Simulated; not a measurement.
# ZrS (Fm-3m): settings compared, part 2 of 2

Earlier steps stand in the parts before.

### 5 Relaxation of cell and atoms, PBEsol+D4

File input.yaml:

```yaml
crystal:
  lattice:
    - [0.0, 2.625, 2.625]
    - [2.625, 0.0, 2.625]
    - [2.625, 2.625, 0.0]
  atoms:
    - { symbol: Zr, position: [0.0, 0.0, 0.0] }
    - { symbol: S, position: [0.5, 0.5, 0.5] }
hamiltonian:
  xc: pbesol
  pseudopotentials: { kind: paw }
  dispersion: d4
kpoints:
  mp_grid: { grid: [9, 9, 9] }
scf:
  occupations: { method: fermi_dirac, width: 0.05 }
output:
  forces: true
  stress: true
  eigenvalues: true
  write_density: true
  write_potential: true
  elf: true
  volumetric_format: npy
relax:
  f_tol: 0.01
  max_steps: 40
  cell: { stress_tol: 0.05 }
```

Potentials or basis: built-in PAW.

On the command line:

```console
$ dft run input.yaml --threads 2 --pin off --max-ram 5632MiB --backend cpu --events-out ev --progress --plain --runs-dir out
```

The program printed:

```text
Warning: RAYON_NUM_THREADS=2 ignored (pool sized by the plan → 2); use --threads N
Engine: dft, aarch64-unknown-linux-gnu
Pseudopotentials: kind: paw
Pseudopotential: Zr, paw, valence charge 12, recommended cutoff 420 eV (normal), Zr.paw
Pseudopotential: S, paw, valence charge 6, recommended cutoff 420 eV (normal), S.paw
Functional definition: PBEsol
  exchange = pbesol_x
  correlation = pbesol_c
Crystal: 2 atoms, lattice volume = 36.176 Å³
Basis set: ecut = 420 eV, 725 PW (Γ), exchange–correlation on 50×50×50 points (8 copies of the dense FFT grid, shifted against one another)
Bands: 13, of which v1, the nominal top of the filled ones, is band 9 counted from 1 (8 counted from 0)
Symmetry: 48 space group operations
Space group: Fm-3m (ITA 225), of the structure as read, at distance tolerance 3.3e-5 Å
k-points: 35 of 729
Non-local potential: Zr, projectors of the file, l = 0: 3, l = 1: 2, l = 2: 2, l = 3: 2
Non-local potential: S, projectors of the file, l = 0: 2, l = 1: 2, l = 2: 2
PAW form: soft (Blöchl's): semilocal exchange-correlation on the pseudo side does not see the compensation charge
PAW frozen core: Zr, regenerated for the run's functional, and the local potential with it (the file was generated under x = pbe(κ = 0.804, μ = 0.2195149727645171), c = pbe(β = 0.06672455060314922))
PAW frozen core: S, regenerated for the run's functional, and the local potential with it (the file was generated under x = pbe(κ = 0.804, μ = 0.2195149727645171), c = pbe(β = 0.06672455060314922))
PAW one-centre angular grid: Zr, 590 points (default); XC on 64 Gauss nodes
PAW one-centre angular grid: S, 110 points (default); XC on 64 Gauss nodes
Initial density: superposition of atomic densities (neutral atoms: chi_scale 0, normalization atom), corrected by the library's trained network
Initial wavefunctions: pseudopotential atomic-orbital guess
Functional: x = pbesol(κ = 0.804, μ = 0.12345679012345678), c = pbesol(β = 0.046)
SCF iter   1: F=—  HF=-5016.953666 eV  |F-HF|=—  |Δ(HF+E_count)|=         —  Δρ=4.28e-3  dr2=7.83e-3  ethr=1.77e-3  ⟨swp⟩=5.3  Hψ=5688  notcnv=0
automatic band count: the SCF goes on with 17 bands, as 13 were too few: the levels above may hold too much charge
preconditioner: auto → none  [insulator: Δε(μ)=0.122 eV  Ē_g=11.406 eV  σ=0.050 eV  W_gap=0.50  n_scr=14 (ndim 8)  ℏωp=19.5 eV  f_vac=0.000  D(μ)=1.41/eV (n_scr^D=14)  ε∞_Penn≈3.9]
SCF iter   2: F=—  HF=-5016.949549 eV  |F-HF|=—  |Δ(HF+E_count)|=   4.12e-3  Δρ=2.06e-3  dr2=1.66e-3  ethr=4.35e-5  ⟨swp⟩=2.0  Hψ=1064  notcnv=0  defer=25
SCF iter   3: F=—  HF=-5016.949266 eV  |F-HF|=—  |Δ(HF+E_count)|=   2.83e-4  Δρ=3.49e-4  dr2=4.72e-5  ethr=9.22e-6  ⟨swp⟩=2.1  Hψ=718  notcnv=0  defer=26
SCF iter   4: F=—  HF=-5016.949275 eV  |F-HF|=—  |Δ(HF+E_count)|=   8.12e-6  Δρ=2.15e-4  dr2=1.95e-5  ethr=2.62e-7  ⟨swp⟩=2.0  Hψ=855  notcnv=0  defer=26
SCF iter   5: F=—  HF=-5016.949268 eV  |F-HF|=—  |Δ(HF+E_count)|=   6.67e-6  Δρ=9.17e-5  dr2=3.64e-6  ethr=1.09e-7  ⟨swp⟩=2.3  Hψ=823  notcnv=0  defer=26
SCF iter   6: F=—  HF=-5016.949266 eV  |F-HF|=—  |Δ(HF+E_count)|=   1.40e-6  Δρ=2.29e-5  dr2=2.26e-7  ethr=2.02e-8  ⟨swp⟩=2.6  Hψ=789  notcnv=0  defer=26
SCF iter   7: F=-5016.949266 eV  HF=-5016.949266 eV  |F-HF|=2.92e-9  |Δ(HF+E_count)|=   8.97e-8  Δρ=3.12e-6  dr2=4.16e-9  ethr=5.56e-10  ⟨swp⟩=10.9  Hψ=3260  notcnv=0
SCF 1 converged in 7 iterations: F = -5016.949266 eV  dr2 = 4.16e-9
[... 42 lines left out ...]
SCF iter   6: F=-5017.007219 eV  HF=-5017.007219 eV  |F-HF|=9.09e-13  |Δ(HF+E_count)|=  1.82e-12  Δρ=6.06e-9  dr2=1.01e-14  ethr=1.00e-12  ⟨swp⟩=3.2  Hψ=1998  notcnv=0
SCF 4 converged in 6 iterations: F = -5017.007219 eV  dr2 = 1.01e-14
relax step   4: F+E_penalty+E_count = -5017.00721892 eV  Δ(F+E_penalty+E_count) = -3.194e-4 eV  max|allowed force component| = 1.989e-30 eV/Å  Δτ_max = 0.0000 Å  P = -0.044 GPa  Ω = 34.042 Å³  energy of the carried Pulay correction = +3.185e-4 eV  (6 SCF iters, dr2 threshold 2.00e-7 eV, accepted)
Initial wavefunctions: pseudopotential atomic-orbital guess (no wavefunctions were taken with the density)
iter 1 solved again at ethr=7.49e-7 eV; its pass at ethr=3.10e-3 eV (dr2=1.35e-4 eV) is discarded
SCF iter   1: F=—  HF=-5017.006904 eV  |F-HF|=—  |Δ(HF+E_count)|=         —  Δρ=4.85e-5  dr2=8.47e-8  ethr=7.49e-7  ⟨swp⟩=2.1  Hψ=4510  notcnv=0
eigensolver tolerance schedule: the retry pair's looser diagonalisation over-reported the residual by 1589.75 of it (diagonalisation noise at 0.62 of the residual, at the tolerance the schedule requests for it); recorded, not acted on — ethr = c·dr2/N_el stays at c = 1.0e-1
SCF iter   2: F=—  HF=-5017.006919 eV  |F-HF|=—  |Δ(HF+E_count)|=   1.55e-5  Δρ=2.49e-5  dr2=2.14e-8  ethr=4.71e-10  ⟨swp⟩=2.2  Hψ=926  notcnv=0
SCF iter   3: F=—  HF=-5017.006919 eV  |F-HF|=—  |Δ(HF+E_count)|=   4.88e-8  Δρ=1.17e-6  dr2=2.71e-10  ethr=1.19e-10  ⟨swp⟩=2.1  Hψ=922  notcnv=0
iter 4 did not close the SCF: its close was put off for the readings that it lacked (scf_convergence_deferred on its scf_iter line)
SCF iter   4: F=-5017.006919 eV  HF=-5017.006919 eV  |F-HF|=2.73e-12  |Δ(HF+E_count)|=  6.37e-11  Δρ=4.07e-7  dr2=1.48e-11  ethr=1.50e-12  ⟨swp⟩=2.8  Hψ=911  notcnv=0
iter 5 did not close the SCF: its close was put off for the readings that it lacked (scf_convergence_deferred on its scf_iter line)
SCF iter   5: F=-5017.006919 eV  HF=-5017.006919 eV  |F-HF|=9.09e-13  |Δ(HF+E_count)|=  3.64e-12  Δρ=9.59e-8  dr2=6.12e-13  ethr=1.00e-12  ⟨swp⟩=1.0  Hψ=595  notcnv=0
SCF iter   6: F=-5017.006919 eV  HF=-5017.006919 eV  |F-HF|=9.09e-13  |Δ(HF+E_count)|=  9.09e-13  Δρ=1.32e-8  dr2=9.29e-15  ethr=1.00e-12  ⟨swp⟩=3.0  Hψ=1849  notcnv=0
SCF 5 converged in 6 iterations: F = -5017.006919 eV  dr2 = 9.29e-15
relax step   5: F+E_penalty+E_count = -5017.00691916 eV  Δ(F+E_penalty+E_count) = +2.998e-4 eV  max|allowed force component| = 3.123e-30 eV/Å  Δτ_max = 0.0000 Å  P = -0.047 GPa  Ω = 34.042 Å³  stress off target by 4.69e-2 GPa  SCF on the basis re-selected at this cell (its energy is not comparable with the rows above)  (6 SCF iters)
basis re-selected at this cell: Δ(F+E_penalty+E_count) = +2.998e-4 eV, ΔP = -0.003 GPa vs the last step (what re-selecting the basis moved, of the pressure what is left beyond the Pulay correction that the steps carried, after the strain that the cell walked since its last selection, with what the two solves' SCF thresholds leave and, on support functions, any second-order correction that the steps lacked; it is no measure of the basis error at this ecutwfc). This SCF's stress stands 4.69e-2 GPa from its target on what of the cell is left free (relax.cell.stress_tol is 5.00e-2 GPa) and its largest allowed force component is 3.12e-30 eV/Å (relax.f_tol is 1.00e-2 eV/Å): within both
SCF converged after 6 iterations
Free energy (F): -5017.006919 eV
Harris-Foulkes:  -5017.006919 eV  (|F-HF|=9.09e-13)
Internal energy: -5016.996217 eV  (E = F + TS)
E sigma→0 (E₀):  -5017.001568 eV
Entropy (-TS):   -0.010702 eV (-5.351 meV/atom)
Fermi energy:    15.416709 eV
--- Per-component energies (eV) ---
  E_band       = -56.554242
  E_kinetic    = 447.232272
  E_local      = -664.791372  (includes V_loc(G=0)·N_el)
  E_nonlocal   = 109.500239
  E_hartree    = 210.203958
  E_xc         = -259.959677
  E_vxc        = -282.288406  (∫ρ·V_xc dr)
  E_paw        = -3484.456419  (= ΣΔE_a)
  E_vpaw       = -86.614917  (= ΣTr[D̂ρ^β])
  E_aug_tail   = 0.000026  (compensation charges beyond the density's cutoff)
  E_ewald      = -1374.550134
  E_disp       = -0.402780  (pairwise vdW)
  E_core_change = 0.227670  (= ΣΔE_core)
  E_smearing   = -0.010702  (= −TS)
  E_closure    = -0.000000  (closes the sum)
  Σ components = -5017.006919   (vs F -5017.006919, Δ=0.00e0)
--- Forces (eV/Å), atoms counted from 1 ---
  atom   1  Zr    -0.00000000     0.00000000    -0.00000000
  atom   2  S      0.00000000    -0.00000000    -0.00000000
  max |Σ_I F_I| component: 4.08e-30 eV/Å
--- Stress (GPa, compression-positive) ---
       -0.046941       0.000000      -0.000000
        0.000000      -0.046941       0.000000
       -0.000000       0.000000      -0.046941
  P = ⅓ Tr σ = -0.0469 GPa (-0.469 kbar)
--- Band table (eV; the first three rows and the last of 35) ---
  k-point 0: bands = ["-34.2707", "-12.2666", "-12.2666", "-12.2666", "-0.6108", "11.9744", "11.9744", "11.9744", "13.9833", "13.9833", "13.9833", "14.7167", "14.7167", "17.8062", "22.6310", "28.1849", "28.1849"]
  k-point 1: bands = ["-34.2665", "-12.3221", "-12.2711", "-12.2711", "-0.4327", "11.0546", "11.3449", "11.3449", "14.2668", "14.2668", "14.3346", "15.5823", "15.5823", "18.5081", "23.1850", "27.2071", "27.5400"]
  k-point 2: bands = ["-34.2559", "-12.4591", "-12.2824", "-12.2824", "0.0447", "9.5006", "10.4060", "10.4060", "14.8196", "14.9536", "14.9536", "17.3389", "17.3389", "19.8687", "23.8734", "25.7800", "25.7800"]
  k-point 34: bands = ["-34.2243", "-12.5438", "-12.4873", "-12.4083", "0.6754", "8.9100", "9.5207", "9.5576", "15.0294", "16.0362", "17.4428", "18.0553", "18.4304", "22.7709", "23.5623", "24.0812", "25.3910"]
--- Relaxed structure (4 steps of the walk, 4 accepted, 1 SCFs on fresh bases) ---
  F+E_penalty+E_count = -5017.00691916 eV   max|allowed force component| = 3.123e-30 eV/Å   (the final SCF, on the basis selected at the relaxed cell)
  cell:  # Å, volume = 34.0423 Å³
    - [1.222757253653009e-33, 2.572347862998056, 2.572347862998056]
    - [2.572347862998056, 1.9106324780939138e-33, 2.572347862998056]
    - [2.572347862998056, 2.572347862998056, -4.331066227961252e-34]
  atoms:
    - { symbol: Zr, position: [-3.9741411550846535e-35, 1.5285158288785308e-35, 3.3627348235330453e-35] }
    - { symbol: S, position: [0.5, 0.5, 0.5] }
```

rho_z.tsv:

```text
# z_ang	rho[e/angstrom^3]
# format = dft-planar-average/11
# lattice	0.000000000	2.572347863	2.572347863
# lattice	2.572347863	0.000000000	2.572347863
# lattice	2.572347863	2.572347863	-0.000000000
# sites	2
# site	40	0.000000000	-0.000000000	-0.000000000
# site	16	2.572347863	2.572347863	2.572347863
0.000000	7.850124e-1
0.145514	7.766827e-1
0.291028	7.464683e-1
0.436542	6.871439e-1
0.582056	6.040654e-1
0.727570	5.177230e-1
[... 17 lines left out ...]
3.346821	7.464683e-1
3.492335	7.766827e-1
```

It took 4.8 s on 2 threads of Arm Neoverse V1, shared host; peak memory 0.32 GiB.

What came out:

| Quantity | Value |
| --- | --- |
| Free energy | -5017.0069 eV |
| Relaxed volume | 17.02 Å³/atom |
| Relaxed cell | a = 3.638 Å, b = 3.638 Å, c = 3.638 Å, α = 60.00°, β = 60.00°, γ = 60.00° |
| Space group after relaxing (to 0.05 Å) | Fm-3m (No. 225) |
| Energy gained by relaxing | 28.8 meV/atom |
| Ionic steps | 5 |
| Pressure after relaxing | 0.0 GPa |
| Band gap on the k mesh | none (metal or under the smearing width) |

The path:
| step | energy change (eV) | largest force (eV/Å) | volume (Å³) |
| --- | --- | --- | --- |
| 1 | 0.0000 | 0.0000 | 36.18 |
| 2 | -0.0310 | 0.0000 | 32.69 |
| 3 | -0.0576 | 0.0000 | 34.18 |
| 4 | -0.0580 | 0.0000 | 34.04 |
| 5 | -0.0577 | 0.0000 | 34.04 |

Final structure:
```
CELL_PARAMETERS angstrom
0.00000 2.57235 2.57235
2.57235 0.00000 2.57235
2.57235 2.57235 0.00000
ATOMIC_POSITIONS crystal
Zr 0.00000 0.00000 0.00000
S 0.50000 0.50000 0.50000
```

Caveat: the plane-wave basis is chosen anew once the cell has moved, so the energies of steps on either side of that aren't comparable; pairwise dispersion overbinds metals, which lowers pressure and volume; the PAW data sets come from PBE, with cores solved anew for the run's functional, which leaves a small shift of forces and pressure.

### 6 Overview

| level | gap on the mesh (eV) | pressure (GPa) | relaxed volume (Å³/atom) |
| --- | --- | --- | --- |
| PBEsol | none | 0.0 | 17.23 |
| PBEsol+D3(BJ) | none | 0.0 | 16.68 |
| PBEsol+D3(BJ)-ATM | none | 0.0 | 16.76 |
| PBEsol+D4 | none | 0.0 | 17.02 |

Alike in all rows: task relaxation of cell and atoms; potentials or basis built-in PAW; no spin polarisation; cell relaxed; k mesh 9 × 9 × 9; cutoff (eV) 420; smearing fermi-dirac 0.05 eV.

Caveats: the plane-wave basis is chosen anew once the cell has moved, so the energies of steps on either side of that aren't comparable; the PAW data sets come from PBE, with cores solved anew for the run's functional, which leaves a small shift of forces and pressure; pairwise dispersion overbinds metals, which lowers pressure and volume (some runs).

Absolute energies hang on the potentials; compare differences alone.
